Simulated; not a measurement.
Runs of the program on In2Pt (Damiaoite). The structure is cubic, space group Fm-3m (No. 225). The conventional cell has a = 6.364 Å, b = 6.364 Å, c = 6.364 Å, α = 90.00°, β = 90.00°, γ = 90.00°. Pt (site symmetry m-3m) has 8 In at 2.76 Å as nearest neighbours. In (site symmetry -43m) is surrounded by 4 Pt at 2.76 Å.

```tsv
task	level	spin	cell	k mesh	cutoff (eV)	atoms under strain	points for each segment of the path	gap on the mesh (eV)	pressure (GPa)	relaxed volume (Å³/atom)
relaxation of cell and atoms	revPBE+D3(BJ)	off	relaxed	7 × 7 × 7	420	-	-	none	0.0	21.63
phonons	LDA	off	as given	5 × 5 × 5	420	-	-	none	-	-
phonons	PBEsol	off	as given	5 × 5 × 5	420	-	-	none	-	-
relaxation of cell and atoms	BLYP+D3(BJ)	off	relaxed	7 × 7 × 7	420	-	-	none	0.0	22.05
elastic constants	PBEsol	off	as given	5 × 5 × 5	420	clamped	-	none	1.1	-
band structure	r2SCAN	off	as given	7 × 7 × 7	500	-	14	none	2.2	-
band structure	r2SCAN	SOC, no magnetisation	as given	5 × 5 × 5	500	-	14	none	(b)	-
relaxation of cell and atoms	PBEsol+D3(BJ)	off	relaxed	7 × 7 × 7	420	-	-	none	0.0	(c)
relaxation of cell and atoms	RPBE+D3(BJ)	off	relaxed	7 × 7 × 7	420	-	-	none	0.0	(a)
relaxation of cell and atoms	BLYP+D4	off	relaxed	7 × 7 × 7	420	-	-	none	0.0	22.48
relaxation of cell and atoms	revPBE+D4	off	relaxed	7 × 7 × 7	420	-	-	none	0.0	21.89
relaxation of cell and atoms	PBEsol+D4	off	relaxed	7 × 7 × 7	420	-	-	none	0.0	21.20
```

Alike in all rows: potentials or basis built-in PAW; smearing fermi-dirac 0.05 eV.

Task: Fill in the values left out.

Result: (a) 19.22; (b) 2.0; (c) 20.90.

Caveats: the PAW data sets come from PBE, with cores solved anew for the run's functional, which leaves a small shift of forces and pressure; the plane-wave basis is chosen anew once the cell has moved, so the energies of steps on either side of that aren't comparable (some runs); pairwise dispersion overbinds metals, which lowers pressure and volume (some runs); elastic constants of metals need much finer meshes, so these are rough (some runs); spin-orbit coupling is left out, which moves the levels of the heavy elements (some runs); the volume moved by -11 % from the deposited cell, more than functionals usually miss (some runs).

A k mesh can miss the band edges, and rows without SOC leave out spin-orbit coupling on In, Pt.

A gap of «none» marks a metal or a gap under the smearing width.

Runs at the PBE level aren't shown here.

Cost: 11 timed runs behind this took 5.9 s to 1.8 min of wall time each (median 7.6 s), on one thread of Intel Xeon at 2.3 GHz. Among them: revPBE+D3(BJ) cell relaxation (3 atoms), 5.9 s; PBEsol elastic-constant run (3 atoms), 7.1 s; PBEsol phonon run, 7.3 s; BLYP+D3(BJ) cell relaxation (3 atoms), 7.7 s; BLYP+D4 cell relaxation (3 atoms), 8.1 s; r2SCAN band structure with spin-orbit coupling (3 atoms), 1.8 min. Launch command: `dft run input.yaml --threads 1 --pin off --max-ram 3584MiB --backend cpu --events-out ev --progress --plain --runs-dir out`. This isn't a like-for-like benchmark. The hosts were shared with other jobs. The program was a development build.
